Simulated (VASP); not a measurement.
Wanted: the native input for a VASP 6.6.1 run.

| Item | Value |
| --- | --- |
| Task | relaxation of shape and atoms at fixed volume |
| Functional | LDA |
| Potentials or basis | VASP PAW LDA potentials, release 64 (In_d, As) |
| Cutoff | 600 eV |
| k mesh | 9 × 9 × 5 |
| Occupations | gaussian, width 0.03 eV |
| Spin | no spin polarisation |
| Further INCAR settings | ALGO = Normal; EDIFF = 1e-07; IBRION = 2; EDIFFG = -0.01; NSW = 40; ISIF = 4 |

The structure of InAs lies in POSCAR:

```
InAs                                    
1.0
    4.1683132144      0.0000000000      0.0000000000
   -2.0841566072      3.6098651346      0.0000000000
    0.0000000000      0.0000000000      6.8518908492
  In              As            
     2     2
Direct
     0.6666666699999979    0.3333333300000021    0.5006085228552963
     0.3333333300000021    0.6666666699999979    0.0006085228552963
     0.6666666699999979    0.3333333300000021    0.8748914771446989
     0.3333333300000021    0.6666666699999979    0.3748914771446990
```

Measurements of this composition are mostly on another form, of space group No. 216.

The cell isn't the ideal one: a relaxed cell with its volume scaled by 0.94.

One way to write it, as run:

INCAR

```
PREC = Accurate ; ENCUT = 600
EDIFF = 1E-7 ; ISMEAR = 0
SIGMA = 0.03 ; LREAL = False
LASPH = True ; NELM = 80
ALGO = Normal ; ISIF = 4
LWAVE = False ; LCHARG = False
IBRION = 2 ; NSW = 40
EDIFFG = -0.01
```

KPOINTS

```
regular mesh
0
Gamma
  9 9 5
```

Potentials or basis: VASP PAW LDA potentials, release 64 (In_d, As).

The run is started by

```console
$ cat potpaw_LDA.64/In_d/POTCAR potpaw_LDA.64/As/POTCAR > POTCAR
$ mpirun -np 1 vasp_std > vasp.out
```

Results of the run:

```yaml
Energy_gained_by_relaxing: 0.0 meV/atom
Ionic_steps: 2
Pressure_after_relaxing: 4.3 GPa
Largest_force_after_relaxing: 0.006 eV/Å
Band_gap_on_the_k_mesh: 0.02 eV, direct
```

Caveat: spin-orbit coupling is left out, which moves the levels of the heavy elements.

It took 5.1 min on 1 thread of AMD EPYC 7R43 64-Core Processor (Zen 3) (shared host), peak memory 0.23 GiB.
